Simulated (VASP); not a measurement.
# BeTe: equation of state in MP2

BeTe, F-43m (no. 216), 2 atoms in the cell. HF, MP2 total energies; PAW potentials Te_GW, Be_GW (PBE set).

k mesh of the Hartree-Fock energy: 4 × 4 × 4; Volumes (share of the given one): 0.92, 0.96, 1, 1.04, 1.08; Algorithm: Laplace-transformed MP2.

## Input

INCAR.step1:
```
SYSTEM = BeTe
ISMEAR   = 0              ! smearing method
SIGMA    = 0.01           ! smearing width, eV
EDIFF    = 1E-7           ! SCF threshold, eV
PREC     = Accurate       ! precision mode
LASPH    = .TRUE.         ! aspherical terms in the spheres
LREAL    = .FALSE.        ! projectors in reciprocal space
LCHARG   = .FALSE.        ! write CHGCAR
ENCUT    = 250            ! plane-wave cutoff, eV
GGA      = PE             ! functional
LWAVE    = .TRUE.         ! write WAVECAR
ALGO     = Normal         ! electronic algorithm
```

INCAR.step2, as INCAR.step1 but for:
```
- EDIFF = 1E-7
- LWAVE = .TRUE.
- ALGO = Normal
+ EDIFF = 1E-6
+ LHFCALC = .TRUE.
+ AEXX = 1.0
+ ALDAC = 0.0
+ AGGAC = 0.0
+ HFRCUT = -1
+ PRECFOCK = Fast
+ ALGO = All
+ LWAVE = .FALSE.
+ KPAR = 8
```

INCAR.step3:
```
SYSTEM = BeTe
ISMEAR   = 0              ! smearing method
SIGMA    = 0.01           ! smearing width, eV
EDIFF    = 1E-6           ! SCF threshold, eV
PREC     = Accurate       ! precision mode
LASPH    = .TRUE.         ! aspherical terms in the spheres
LREAL    = .FALSE.        ! projectors in reciprocal space
LCHARG   = .FALSE.        ! write CHGCAR
ENCUT    = 250            ! plane-wave cutoff, eV
GGA      = PE             ! functional
LWAVE    = .TRUE.         ! write WAVECAR
ALGO     = Normal         ! electronic algorithm
```

INCAR.step4, as INCAR.step3 but for:
```
- EDIFF = 1E-6
- ALGO = Normal
+ EDIFF = 1E-7
+ LHFCALC = .TRUE.
+ AEXX = 1.0
+ ALDAC = 0.0
+ AGGAC = 0.0
+ HFRCUT = -1
+ PRECFOCK = Fast
+ LORBITALREAL = .TRUE.
+ ALGO = All
```

INCAR.step5, as INCAR.step4 but for:
```
- EDIFF = 1E-7
- ALGO = All
+ EDIFF = 1E-8
+ ALGO = Exact
+ NELM = 1
+ NBANDS = 353
```

INCAR.step6, as INCAR.step5 but for:
```
- HFRCUT = -1
- ALGO = Exact
- NELM = 1
- NBANDS = 353
- LWAVE = .TRUE.
+ ALGO = ACFDTRK
+ NOMEGA = 6
+ LMP2LT = .TRUE.
+ KPAR = 4
+ NBANDS = 360
+ LWAVE = .FALSE.
```

INCAR.step11, as INCAR.step6 but for:
```
- ALGO = ACFDTRK
- NOMEGA = 6
- LMP2LT = .TRUE.
- KPAR = 4
- NBANDS = 360
- LWAVE = .FALSE.
+ HFRCUT = -1
+ ALGO = Exact
+ NELM = 1
+ NBANDS = 375
+ LWAVE = .TRUE.
```

INCAR.step12, as INCAR.step11 but for:
```
- HFRCUT = -1
- ALGO = Exact
- NELM = 1
- NBANDS = 375
- LWAVE = .TRUE.
+ ALGO = ACFDTRK
+ NOMEGA = 6
+ LMP2LT = .TRUE.
+ KPAR = 4
+ NBANDS = 376
+ LWAVE = .FALSE.
```

INCAR.step17, as INCAR.step12 but for:
```
- ALGO = ACFDTRK
- NOMEGA = 6
- LMP2LT = .TRUE.
- KPAR = 4
- NBANDS = 376
- LWAVE = .FALSE.
+ HFRCUT = -1
+ ALGO = Exact
+ NELM = 1
+ NBANDS = 389
+ LWAVE = .TRUE.
```

INCAR.step18, as INCAR.step17 but for:
```
- HFRCUT = -1
- ALGO = Exact
- NELM = 1
- NBANDS = 389
- LWAVE = .TRUE.
+ ALGO = ACFDTRK
+ NOMEGA = 6
+ LMP2LT = .TRUE.
+ KPAR = 4
+ NBANDS = 392
+ LWAVE = .FALSE.
```

INCAR.step23, as INCAR.step18 but for:
```
- ALGO = ACFDTRK
- NOMEGA = 6
- LMP2LT = .TRUE.
- KPAR = 4
- NBANDS = 392
- LWAVE = .FALSE.
+ HFRCUT = -1
+ ALGO = Exact
+ NELM = 1
+ NBANDS = 411
+ LWAVE = .TRUE.
```

INCAR.step24, as INCAR.step23 but for:
```
- HFRCUT = -1
- ALGO = Exact
- NELM = 1
- NBANDS = 411
- LWAVE = .TRUE.
+ ALGO = ACFDTRK
+ NOMEGA = 6
+ LMP2LT = .TRUE.
+ KPAR = 4
+ NBANDS = 416
+ LWAVE = .FALSE.
```

INCAR.step29, as INCAR.step24 but for:
```
- ALGO = ACFDTRK
- NOMEGA = 6
- LMP2LT = .TRUE.
- KPAR = 4
- NBANDS = 416
- LWAVE = .FALSE.
+ HFRCUT = -1
+ ALGO = Exact
+ NELM = 1
+ NBANDS = 419
+ LWAVE = .TRUE.
```

INCAR.step30, as INCAR.step29 but for:
```
- HFRCUT = -1
- ALGO = Exact
- NELM = 1
- NBANDS = 419
- LWAVE = .TRUE.
+ ALGO = ACFDTRK
+ NOMEGA = 6
+ LMP2LT = .TRUE.
+ KPAR = 4
+ NBANDS = 424
+ LWAVE = .FALSE.
```

KPOINTS.step1:
```
k-points
0
Gamma
  4 4 4
```

KPOINTS.step3:
```
k-points
0
Gamma
  3 3 3
```

POSCAR.step1:
```
BeTe
1.0
    0.0000000000      2.6940710486      2.6940710486
    2.6940710486      0.0000000000      2.6940710486
    2.6940710486      2.6940710486      0.0000000000
Te Be
1 1
Direct
    0.7500000000      0.7500000000      0.7500000000
    0.0000000000      0.0000000000      0.0000000000
```

POSCAR.step7:
```
BeTe
1.0
    0.0000000000      2.7325629784      2.7325629784
    2.7325629784      0.0000000000      2.7325629784
    2.7325629784      2.7325629784      0.0000000000
Te Be
1 1
Direct
    0.7500000000      0.7500000000      0.7500000000
    0.0000000000      0.0000000000      0.0000000000
```

POSCAR.step13:
```
BeTe
1.0
    0.0000000000      2.7700000000      2.7700000000
    2.7700000000      0.0000000000      2.7700000000
    2.7700000000      2.7700000000      0.0000000000
Te Be
1 1
Direct
    0.7500000000      0.7500000000      0.7500000000
    0.0000000000      0.0000000000      0.0000000000
```

POSCAR.step19:
```
BeTe
1.0
    0.0000000000      2.8064515486      2.8064515486
    2.8064515486      0.0000000000      2.8064515486
    2.8064515486      2.8064515486      0.0000000000
Te Be
1 1
Direct
    0.7500000000      0.7500000000      0.7500000000
    0.0000000000      0.0000000000      0.0000000000
```

POSCAR.step25:
```
BeTe
1.0
    0.0000000000      2.8419800234      2.8419800234
    2.8419800234      0.0000000000      2.8419800234
    2.8419800234      2.8419800234      0.0000000000
Te Be
1 1
Direct
    0.7500000000      0.7500000000      0.7500000000
    0.0000000000      0.0000000000      0.0000000000
```

Commands (each step's output is kept before the next begins):
```
cat potpaw_PBE.64/Te_GW/POTCAR potpaw_PBE.64/Be_GW/POTCAR > POTCAR
cp INCAR.step1 INCAR
cp KPOINTS.step1 KPOINTS
cp POSCAR.step1 POSCAR
mpirun -np 8 vasp_std > vasp.out
cp INCAR.step2 INCAR
mpirun -np 8 vasp_std > vasp.out
rm WAVECAR CHG
cp INCAR.step3 INCAR
cp KPOINTS.step3 KPOINTS
mpirun -np 8 vasp_std > vasp.out
cp INCAR.step4 INCAR
mpirun -np 8 vasp_std > vasp.out
cp INCAR.step5 INCAR
mpirun -np 8 vasp_std > vasp.out
cp INCAR.step6 INCAR
mpirun -np 8 vasp_std > vasp.out
rm WAVECAR CHG
cp INCAR.step1 INCAR
cp KPOINTS.step1 KPOINTS
cp POSCAR.step7 POSCAR
mpirun -np 8 vasp_std > vasp.out
cp INCAR.step2 INCAR
mpirun -np 8 vasp_std > vasp.out
rm WAVECAR CHG
cp INCAR.step3 INCAR
cp KPOINTS.step3 KPOINTS
mpirun -np 8 vasp_std > vasp.out
cp INCAR.step4 INCAR
mpirun -np 8 vasp_std > vasp.out
cp INCAR.step11 INCAR
mpirun -np 8 vasp_std > vasp.out
cp INCAR.step12 INCAR
mpirun -np 8 vasp_std > vasp.out
rm WAVECAR CHG
cp INCAR.step1 INCAR
cp KPOINTS.step1 KPOINTS
cp POSCAR.step13 POSCAR
mpirun -np 8 vasp_std > vasp.out
cp INCAR.step2 INCAR
mpirun -np 8 vasp_std > vasp.out
rm WAVECAR CHG
cp INCAR.step3 INCAR
cp KPOINTS.step3 KPOINTS
mpirun -np 8 vasp_std > vasp.out
cp INCAR.step4 INCAR
mpirun -np 8 vasp_std > vasp.out
cp INCAR.step17 INCAR
mpirun -np 8 vasp_std > vasp.out
cp INCAR.step18 INCAR
mpirun -np 8 vasp_std > vasp.out
rm WAVECAR CHG
cp INCAR.step1 INCAR
cp KPOINTS.step1 KPOINTS
cp POSCAR.step19 POSCAR
mpirun -np 8 vasp_std > vasp.out
cp INCAR.step2 INCAR
mpirun -np 8 vasp_std > vasp.out
rm WAVECAR CHG
cp INCAR.step3 INCAR
cp KPOINTS.step3 KPOINTS
mpirun -np 8 vasp_std > vasp.out
cp INCAR.step4 INCAR
mpirun -np 8 vasp_std > vasp.out
cp INCAR.step23 INCAR
mpirun -np 8 vasp_std > vasp.out
cp INCAR.step24 INCAR
mpirun -np 8 vasp_std > vasp.out
rm WAVECAR CHG
cp INCAR.step1 INCAR
cp KPOINTS.step1 KPOINTS
cp POSCAR.step25 POSCAR
mpirun -np 8 vasp_std > vasp.out
cp INCAR.step2 INCAR
mpirun -np 8 vasp_std > vasp.out
rm WAVECAR CHG
cp INCAR.step3 INCAR
cp KPOINTS.step3 KPOINTS
mpirun -np 8 vasp_std > vasp.out
cp INCAR.step4 INCAR
mpirun -np 8 vasp_std > vasp.out
cp INCAR.step29 INCAR
mpirun -np 8 vasp_std > vasp.out
cp INCAR.step30 INCAR
mpirun -np 8 vasp_std > vasp.out
```

## Result

- MP2 volume at rest (Å³/atom): 22.35
- MP2 bulk modulus (GPa): 69
- PBE volume at rest (Å³/atom): 22.94
- PBE bulk modulus (GPa): 56
- Hartree-Fock volume at rest (Å³/atom): 24.04
- Hartree-Fock bulk modulus (GPa): 58

Energy against volume (meV/atom, each curve from its lowest point):

| Volume (Å³/atom) | PBE | Hartree-Fock | MP2 total |
|---|---|---|---|
| 19.55 | 113.6 | 200.1 | 87.1 |
| 20.4 | 59.6 | 119.4 | 39.8 |
| 21.25 | 24.7 | 61.6 | 11.4 |
| 22.1 | 5.7 | 22.7 | 0 |
| 22.95 | 0 | 0 | 2.8 |

Limits: The MP2 correlation energy is summed on a 3×3×3 mesh only, so its volume and modulus aren't fully converged; the Hartree-Fock minimum lies beyond the computed volumes, so it's extrapolated.

VASP 6.6.1 took 3939 s on 8 cores (Intel Xeon 6975P-C (Granite Rapids)), a shared host.
